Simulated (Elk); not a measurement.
**Density of states of HoS**

```cif
data_structure
_symmetry_space_group_name_H-M 'Fm-3m'
_symmetry_Int_Tables_number 225
_cell_length_a 5.4714
_cell_length_b 5.4714
_cell_length_c 5.4714
_cell_angle_alpha 90.000
_cell_angle_beta 90.000
_cell_angle_gamma 90.000
_cell_volume 163.79
loop_
_atom_site_label
_atom_site_type_symbol
_atom_site_symmetry_multiplicity
_atom_site_Wyckoff_symbol
_atom_site_fract_x
_atom_site_fract_y
_atom_site_fract_z
_atom_site_occupancy
Ho1 Ho 4 a 0.00000 0.00000 0.00000 1
S1 S 4 b 0.50000 0.00000 0.00000 1
```

The runs use the primitive cell with vectors (0.000, 2.736, 2.736), (2.736, 0.000, 2.736), (2.736, 2.736, 0.000) Å, to which the k mesh refers.

The cell is the one relaxed in the Materials Project (mp-1240), not relaxed further here; entries there can be hypothetical.

Semilocal functionals without a Hubbard term describe localised f shells poorly; where the shell is localised, the real material differs.

Runs of this kind can end on a higher state of the open shell or of the magnetic order, so this needn't be the ground state of the method.

No spin–orbit coupling, which matters for the heavy atoms here.

Theory: Elk 11.2.3 with local patches, DFT, PBE, all-electron APW+lo, Dirac cores, scalar-relativistic bands.

Settings: a Γ-centred 10×10×10 k mesh, Fermi–Dirac smearing of 0.0272 eV, R·Kmax = 8 on the mean sphere radius, lmax = 10, spin-polarised from start moments Ho1 up, ending with a cell moment of 3.38 μB; Elk's stock basis has no local orbital for empty d or f shells, so empty levels can lie too high; no run of a second program bears this one out, and levels, gaps and moments can depend on Elk's basis and start.

States per eV and cell, averaged over 0.4 eV, from -7.1 to 6.6 eV, with energies (bin centres) from the Fermi level; empty bins are left out. The partial columns, the largest 5 alone, are parts inside the muffin-tin spheres by angular momentum, or the part between the spheres (interstitial), summed over atoms of an element and both spins.

```tsv
E (eV)	spin-up	spin-down	Ho f	interstitial	Ho d	S p	S d
-7.0	0.01	0.01	0.00	0.01	0.00	0.01	0.00
-6.6	0.16	0.13	0.00	0.14	0.01	0.10	0.00
-6.2	0.53	0.47	0.01	0.47	0.05	0.38	0.00
-5.8	0.83	0.79	0.02	0.74	0.08	0.64	0.00
-5.4	0.67	0.69	0.02	0.60	0.06	0.56	0.00
-5.0	0.80	0.63	0.03	0.58	0.10	0.64	0.00
-4.7	2.45	1.98	0.17	1.65	0.39	2.06	0.01
-4.3	1.91	1.87	0.36	1.30	0.26	1.74	0.01
-3.9	0.42	0.93	0.17	0.44	0.06	0.64	0.00
-3.5	1.94	0.25	1.92	0.11	0.01	0.14	0.00
-3.1	6.34	0.02	6.05	0.15	0.03	0.10	0.01
-2.7	3.47	0.00	3.20	0.12	0.03	0.11	0.01
-2.3	5.33	0.00	5.10	0.11	0.02	0.08	0.00
-2.0	1.08	0.00	1.03	0.02	0.00	0.02	0.00
-1.6	0.01	0.02	0.00	0.01	0.01	0.00	0.00
-1.2	0.04	0.37	0.24	0.10	0.06	0.00	0.01
-0.8	0.10	5.16	4.86	0.26	0.11	0.02	0.02
-0.4	0.16	3.00	2.75	0.24	0.12	0.03	0.02
0.0	0.22	4.61	4.20	0.37	0.17	0.04	0.04
0.4	0.30	3.75	3.52	0.28	0.16	0.05	0.03
0.7	0.40	1.85	1.65	0.31	0.21	0.05	0.03
1.1	0.47	0.57	0.26	0.38	0.29	0.06	0.04
1.5	0.53	0.58	0.16	0.46	0.35	0.07	0.04
1.9	0.54	0.61	0.11	0.49	0.39	0.07	0.05
2.3	0.54	0.57	0.07	0.48	0.41	0.05	0.05
2.7	0.71	0.57	0.05	0.52	0.52	0.06	0.06
3.1	1.01	0.80	0.05	0.70	0.78	0.10	0.08
3.4	1.19	1.03	0.05	0.82	0.98	0.12	0.10
3.8	1.43	1.25	0.05	0.97	1.18	0.16	0.12
4.2	1.42	1.44	0.04	1.00	1.26	0.18	0.12
4.6	1.25	1.33	0.03	0.86	1.21	0.19	0.09
5.0	1.31	1.19	0.03	0.79	1.26	0.17	0.08
5.4	0.91	1.19	0.03	0.66	1.08	0.11	0.07
5.8	0.65	0.90	0.02	0.49	0.76	0.07	0.06
6.1	0.47	0.68	0.02	0.40	0.47	0.07	0.06
6.5	0.45	0.49	0.01	0.36	0.29	0.08	0.06
```

Which of the resolved shells contributes most within 0.3 eV of the Fermi level?

Ho f, with 88 % of all states there; Ho d follows with 3 %.

Where is the centre of the filled Ho f states between -15 eV and the top of the filled states?

-2.06 eV from the Fermi level.

Timing: the Elk run behind this (2 atoms in its input) took 4.8 min (wall time) on one thread (processor not recorded).
